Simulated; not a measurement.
**MgTe: the gap against volume**

MgTe, Fm-3m, a = 5.951 Å. This isn't the usual stable structure of the compound. The program: r2SCAN, PAW, 500 eV, Γ-centred 8×8×8 mesh on 2 atoms, Gaussian smearing 0.02 eV; no spin polarisation. Symmetry fixes shape and atoms, so the cell is only scaled; x = ln(V/V0) with V0 = 26.341 Å³/atom. The gap is read at the mesh points alone.

| x | gap y (eV) |
| --- | --- |
| -0.0619 | 1.032 |
| -0.0305 | 1.015 |
| 0.0000 | 0.997 |
| 0.0296 | ? |
| 0.0583 | 0.959 |

**Question.** Fit a straight line to the other rows, give the volume deformation potential of the gap and its pressure coefficient, and predict the missing gap. B0 = 50.0 GPa.

**Answer.** Means x = -0.008525, y = 1.0007; Σ(Δx)² = 0.007870, ΣΔxΔy = -0.004803; the slope is their ratio. y = 0.9955 − 0.6103 x. The slope is the deformation potential a = dE_g/d ln V = -0.61 eV, and dE_g/dP = −a/B0 = 12.2 meV/GPa. At x = 0.0296 the fit asked for gives 0.977 eV. The run gave 0.978 eV, so the fit is 0.001 eV too low, within the rms miss on the fitted rows (0.001 eV).

Spin-orbit coupling is left out, which matters for the bands of heavy elements. Semilocal functionals give gaps under the measured ones; changes of the gap mostly carry over better.

Cost: 5 runs of about 0.54 core-minutes in all, on Arm Neoverse V1 (shared hosts).